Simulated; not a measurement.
## Epitaxial strain in TiCo₃: moduli and critical thickness

Computed with DFT PBEsol, scalar-relativistic, plane waves, PAW. Settings: 420 eV cutoff, 14×14×14 k-mesh, Gaussian smearing of 0.10 eV, collinear spin.

Starting point, cell and atoms relaxed:

```yaml
crystal:
  lattice:
    - [3.52825, 0.00000, 0.00000]
    - [0.00000, 3.52825, 0.00000]
    - [0.00000, 0.00000, 3.52825]
  atoms:
    - { symbol: Ti, position: [0.00000, 0.00000, 0.00000] }
    - { symbol: Co, position: [0.00000, 0.50000, 0.50000] }
    - { symbol: Co, position: [0.50000, 0.00000, 0.50000] }
    - { symbol: Co, position: [0.50000, 0.50000, 0.00000] }
```

The a-b plane is strained alike in both directions, as on a substrate, while c and the atoms relax within the symmetry that the strain leaves. Stress is positive in compression; energies are free energies at the smearing used, per atom. In a metal the modulus and the response of c depend on the k mesh and the smearing, and in simple metals such as Al they can be off by tens of per cent.

```json
{"strain (%)": "-2.0", "c (Å)": "3.6107", "σ in plane (GPa)": "6.47", "ΔE (meV/atom)": "8.33"}
{"strain (%)": "-1.0", "c (Å)": "3.5684", "σ in plane (GPa)": "2.96", "ΔE (meV/atom)": "1.92"}
{"strain (%)": "+0.0", "c (Å)": "3.5282", "σ in plane (GPa)": "-0.20", "ΔE (meV/atom)": "0.00"}
{"strain (%)": "+1.0", "c (Å)": "3.4848", "σ in plane (GPa)": "-2.79", "ΔE (meV/atom)": "1.99"}
```

Question: Get the biaxial modulus twice, from the stresses and from the energies of the innermost pair.

Answer: From stress: M = −Δσ/Δε = (2.96 − (-2.79)) / 0.020 = 287 GPa. Two in-plane directions each store σε/2, so the energy density is Mε²: M = (mean ΔE)/(V ε²) = 1.96 meV / (10.980 Å³ × 0.010²) × 0.16022 GPa Å³/meV = 286 GPa. The two agree.

Question: How does c respond, and up to what thickness can a film with 1 % or 2 % misfit stay coherent on a thick substrate?

Answer: c answers with ε_c = −1.19 ε. In an isotropic solid that ratio is 2ν/(1 − ν), so ν = r/(2 + r) = 0.37. A film of thickness h stores Mε²h per area, 28.7 mJ/m² per nm at 1 %. The Matthews–Blakeslee balance for pure edge misfit dislocations, h = b/(8πf(1 + ν)) × (ln(h/b) + 1), with b taken as the in-plane vector a = 3.53 Å, solved by iteration, gives 3.3 nm at f = 1 % and 1.1 nm at 2 %. This is an isotropic estimate in which the moduli cancel; the real Burgers vector, glide system, anisotropy and slow kinetics can shift it by a factor of a few, mostly upward.

Cost: 4 runs of about 16 core-minutes in all, on Intel Xeon 6975P-C (Granite Rapids) (shared hosts).

Under biaxial strain TiCo₃ behaves as a stiff metal whose c axis relieves only part of the in-plane load. Compression shortens the Ti–Co and Co–Co contacts within the (001) layers, and c expands to lengthen those between layers. This expansion is too small to conserve volume, so the film stores both volume and shape energy.

The stress rises faster with each step into compression, the usual anharmonic effect of steepening short-range repulsion. The modulus of 287 GPa is therefore a small-strain value that underestimates the cost at -2.0 %. The energies at ±1 % don't show this asymmetry, probably because the slight residual tension at the reference cell offsets it.

The relaxed lattice parameter is shorter than experiment, in line with the tendency of PBEsol to overbind magnetic 3d metals, so the modulus is probably somewhat too high and misfits to real substrates should start from the measured lattice. For a cubic (001) film the response of c fixes only the ratio C₁₂/C₁₁, leaving the shear constant C₄₄, and hence the elastic anisotropy, undetermined.
